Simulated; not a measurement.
SnF4: what symmetry allows forces and stress to be

```
CELL_PARAMETERS angstrom
-1.98499 2.20194 4.17554
1.98499 -2.20194 4.17554
1.98499 2.20194 -4.17554
ATOMIC_POSITIONS crystal
Sn 0.00000 0.00000 0.00000
F 0.28685 0.28685 0.00000
F 0.71315 0.71315 0.00000
F 0.50000 0.00000 0.50000
F 0.00000 0.50000 0.50000
```

Method: DFT PBE, scalar-relativistic, plane waves, PAW.

Settings: cutoff 420 eV, Γ-centred mesh 8×8×8 on the computed 5-atom cell, Gaussian smearing of 0.02 eV; no spin polarisation.

This distorted cell has space group Immm, with 8 operations.

**Question.** Without a calculation: in which directions can each atom feel a force?

**Answer.** A force must be left unchanged by every operation that keeps its atom in place, so it lies in the space that those operations leave fixed. Atoms that the group maps onto each other feel forces of one size.
```tsv
atom	site symmetry	operations at the site	equivalent to atom	allowed force (Cartesian)
Sn1	mmm	8	1	none
F2	mm2	4	2	along (0.00, 0.00, 1.00)
F3	mm2	4	2	along (0.00, 0.00, 1.00)
F4	mmm	8	4	none
F5	mmm	8	5	none
```

That leaves 1 independent force component of 15. A relaxation in this cell that keeps the symmetry moves the atoms in these directions alone.

**Question.** And the stress tensor?

**Answer.** It must be invariant under the point group, which leaves 3 independent components: yz, xz, xy vanish.

**Question.** Do the computed values obey this?

**Answer.** Yes. Forces (eV/Å):
```
Sn1  0.000  0.000  0.000
F2   0.000  0.000 -3.164
F3   0.000  0.000  3.164
F4   0.000  0.000  0.000
F5   0.000  0.000  0.000
```

Stress (GPa, compression positive, xx yy zz yz xz xy): 10.96 -13.87 -30.81 0.00 0.00 0.00. The program imposes the same operations on density, forces and stress, so this confirms the analysis and is no independent test of the calculation.

The smearing is narrow for a metal on this mesh.

Time and hardware: the PBE single point behind this (5 atoms in its input) took 25 s of wall time on one thread (processor not recorded). The program was a development build.
